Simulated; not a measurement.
HgF: what changed settings do

The reference input for the program (plane-wave DFT with PAW):

```yaml
crystal:
  lattice:
    - [-1.83, 1.83, 5.45]
    - [1.83, -1.83, 5.45]
    - [1.83, 1.83, -5.45]
  atoms:
    - { symbol: Hg, position: [0.111, 0.111, 0.0] }
    - { symbol: Hg, position: [0.889, 0.889, 0.0] }
    - { symbol: F, position: [0.323, 0.323, 0.0] }
    - { symbol: F, position: [0.677, 0.677, 0.0] }
basis:
  ecutwfc: 420
kpoints:
  mp_grid: { grid: [6, 6, 6] }
hamiltonian:
  xc: pbe
scf:
  occupations: { method: gaussian, width: 0.1 }
output:
  forces: true
  stress: true
  eigenvalues: true
```

Command:

```bash
dft run input.yaml --threads 1 --pin off --max-ram 1331MiB --backend cpu --events-out ev --progress --plain --runs-dir out
```

The run converges in 7 SCF iterations on 30 irreducible k-points: pressure 3.96 GPa, largest force 2.553 eV/Å, gap on the sampled k-points 1.36 eV.

Settings here are deliberately varied, not converged. Each trial's input is given as a difference from the reference's; energies are extrapolated to zero smearing where there is one, and pressure is positive in compression.

**Question.** Trial 1:

```diff
 basis:
+  ecutrho_ratio: 5
 scf:
-  occupations: { method: gaussian, width: 0.1 }
+  occupations: { method: cold, width: "0.005 Ry" }
```

What happens?

**Answer.** The run converges in 7 SCF iterations on 30 irreducible k-points: energy 0.01 meV per atom above the reference, pressure 3.96 GPa, largest force 2.553 eV/Å, gap on the sampled k-points 1.36 eV.

**Question.** Trial 2:

```diff
 basis:
-  ecutwfc: 420
+  ecutwfc: "16 Ry"
 hamiltonian:
-  xc: pbe
+  xc: pbesol
+  dispersion: d4
 output:
-  forces: true
-  stress: true
+  forces: false
+  stress: false
```

How does this run end?

**Answer.** The run converges in 8 SCF iterations on 30 irreducible k-points: gap on the sampled k-points 0.93 eV. It warns that the cutoff lies under the recommended one, 420 eV for these potentials; that the model core charge isn't resolved on the dense grid.

**Question.** Trial 3 (origin moved):

```diff
 crystal:
   atoms:
-    - { symbol: Hg, position: [0.111, 0.111, 0.0] }
-    - { symbol: Hg, position: [0.889, 0.889, 0.0] }
-    - { symbol: F, position: [0.323, 0.323, 0.0] }
-    - { symbol: F, position: [0.677, 0.677, 0.0] }
+    - { symbol: Hg, position: [0.909, 0.609, 0.881] }
+    - { symbol: Hg, position: [1.687, 1.387, 0.881] }
+    - { symbol: F, position: [1.121, 0.821, 0.881] }
+    - { symbol: F, position: [1.475, 1.175, 0.881] }
 basis:
-  ecutwfc: 420
+  ecutwfc: 460
+  xc_grid: 1
```

How does this run end?

**Answer.** The run converges in 7 SCF iterations on 30 irreducible k-points: energy 2.85 meV per atom below the reference, pressure 3.97 GPa, largest force 2.554 eV/Å, gap on the sampled k-points 1.36 eV.

**Question.** Trial 4:

```diff
 basis:
+  ecutrho_ratio: 2
 hamiltonian:
-  xc: pbe
+  xc: blyp
 scf:
+  max_iter: 86
```

What does the program give?

**Answer.** The run converges in 7 SCF iterations on 30 irreducible k-points: pressure 7.55 GPa, largest force 2.711 eV/Å, gap on the sampled k-points 1.39 eV. It warns that the density cutoff lies under the recommended one. Forces of BLYP on these PAW sets can be off by 10 %.

**Question.** Trial 5:

```diff
 crystal:
   lattice:
-    - [-1.83, 1.83, 5.45]
-    - [1.83, -1.83, 5.45]
-    - [1.83, 1.83, -5.45]
+    - [-1.6409531351, 1.6409531351, 4.8869915772]
+    - [1.6409531351, -1.6409531351, 4.8869915772]
+    - [1.6409531351, 1.6409531351, -4.8869915772]
 hamiltonian:
+  dispersion: vdw-df
 scf:
+  lower_state_search: standard
+  max_iter: 67
```

What happens?

**Answer.** The program refuses the input:

```text
Error: YAML parse error: error: line 17 column 15: hamiltonian.dispersion: `vdw-df` is not `none`, `rvv10`, `d3bj`, `d3bjatm`, `d4` or a map `{method: …, s8: …, a1: …, a2_bohr: …}` (numbers without units, a2 in bohr) or `{method: …, functional: …}`
```

Next try, with these keys changed back:

```diff
 hamiltonian:
-  dispersion: vdw-df
```

The run converges in 7 SCF iterations on 30 irreducible k-points: energy 792 meV per atom above the reference, pressure 61.74 GPa, largest force 7.256 eV/Å, gap on the sampled k-points 2.03 eV.

**Question.** Trial 6 (origin moved):

```diff
 crystal:
   atoms:
-    - { symbol: Hg, position: [0.111, 0.111, 0.0] }
-    - { symbol: Hg, position: [0.889, 0.889, 0.0] }
-    - { symbol: F, position: [0.323, 0.323, 0.0] }
-    - { symbol: F, position: [0.677, 0.677, 0.0] }
+    - { symbol: Hg, position: [1.029, 0.907, 0.414] }
+    - { symbol: Hg, position: [1.807, 1.685, 0.414] }
+    - { symbol: F, position: [1.241, 1.119, 0.414] }
+    - { symbol: F, position: [1.595, 1.473, 0.414] }
 kpoints:
-  mp_grid: { grid: [6, 6, 6] }
+  mp_grid: { grid: [2, 2, 2] }
 scf:
+  n_extra_bands: 1
+  convergence: { dr2_threshold: "1e-8 eV" }
+magnetization:
+  spin_polarized: true
+  initial_magnetization: 2.0
+  spin_locking: { lock_magnetization: hard }
```

How does this run end?

**Answer.** The run converges in 13 SCF iterations on 4 irreducible k-points: energy 942 meV per atom above the reference, pressure 10.58 GPa, largest force 3.682 eV/Å, no gap, cell moment 2.00 μB. It warns that the bands leave little room for a larger moment; that the SCF threshold is loose for the stress.

Wall-clock times with 4 atoms in the input, where recorded: PBEsol+D4 single point, 3.5 s; PBE single point (5 runs), 4.5 to 8.9 s each; BLYP single point, 9.2 s. They ran on one thread (processor not recorded). The times give a sense of scale, and aren't a controlled comparison. The program was a development build.
